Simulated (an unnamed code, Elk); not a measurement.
## Deep levels in CuAu

```
Cu Au
1.0
     2.80000    0.00000    0.00000
     0.00000    2.80000    0.00000
     0.00000    0.00000    3.67000
Cu Au
1 1
Direct
  0.50000 0.50000 0.50000
  0.00000 0.00000 0.00000
```

Atom numbers follow the list: Cu1, Au2.

The geometry is COD entry 9004223, unchecked; take it as a test cell.

The calculation used DFT, PBE, all-electron APW+lo, Dirac cores, scalar-relativistic bands (Elk 11.2.3 with local patches).

Numerical set-up: a Γ-centred 10×10×8 k mesh, Fermi–Dirac smearing of 0.0272 eV, R·Kmax = 8 on the mean sphere radius, lmax = 10, no spin polarisation; the unnamed code's LAPW agrees with Elk's plain run of this crystal in finding no gap (where the two part, Elk's levels and gaps are left out).

Levels are Kohn–Sham eigenvalues in eV below the Fermi level. Cores are solved by the Dirac equation on point nuclei, without Breit or QED terms; the bands are scalar-relativistic. These are initial-state values: measured binding energies are usually larger (except deep s levels of the heaviest atoms), while splittings and shifts carry over better.

Cu1 (sphere radius 2.09 bohr, 27.53 e inside): 1s 8846.7, 2s 1060.00, 2p1/2 928.27, 2p3/2 907.78, 3s 112.28

Problem. List the core levels of Au2.

Solution. 1s 80655.9, 2s 14218.1, 2p1/2 13632.0, 2p3/2 11796.0, 3s 3354.2, 3p1/2 3091.2, 3p3/2 2686.0, 3d3/2 2250.4, 3d5/2 2163.3, 4s 726.47, 4p1/2 614.37, 4p3/2 517.19, 4d3/2 334.05, 4d5/2 315.95, 5s 105.90.

Problem. What are the spin–orbit splittings of the core shells of Au2?

Solution. 2p 1836.0 eV, 3p 405.2 eV, 3d 87.1 eV, 4p 97.2 eV, 4d 18.1 eV.

Shifts from these values (positive: deeper below the Fermi level) under changes of the run:

| change | Cu1 1s (eV) | Cu1 3s (eV) | Au2 1s (eV) | Au2 5s (eV) |
| --- | --- | --- | --- | --- |
| volume scaled by 1.04 | -0.07 | -0.09 | -0.13 | -0.15 |
| functional LDA | ? | -0.82 | -64.92 | +0.12 |
| volume scaled by 0.96 | +0.10 | +0.13 | +0.16 | +0.19 |
| volume scaled by 1.02 | -0.04 | -0.05 | -0.07 | -0.08 |
| volume scaled by 0.98 | +0.04 | +0.06 | +0.08 | +0.09 |
| functional revPBE | ? | +0.10 | +1.91 | -0.02 |

Problem. Fill in "Cu1 1s (eV)" for the row "functional LDA".

Solution. -18.03.

Problem. What belongs in the row "functional revPBE", column "Cu1 1s (eV)"?

Solution. +0.73.

Wall time of the runs with 2 atoms in the input: unnamed code, 2 min. They ran on one thread of various Arm Neoverse and Intel Xeon processors (where recorded). The times give a sense of scale. Some hosts were shared, so the times are rough. The unnamed code was a development build.
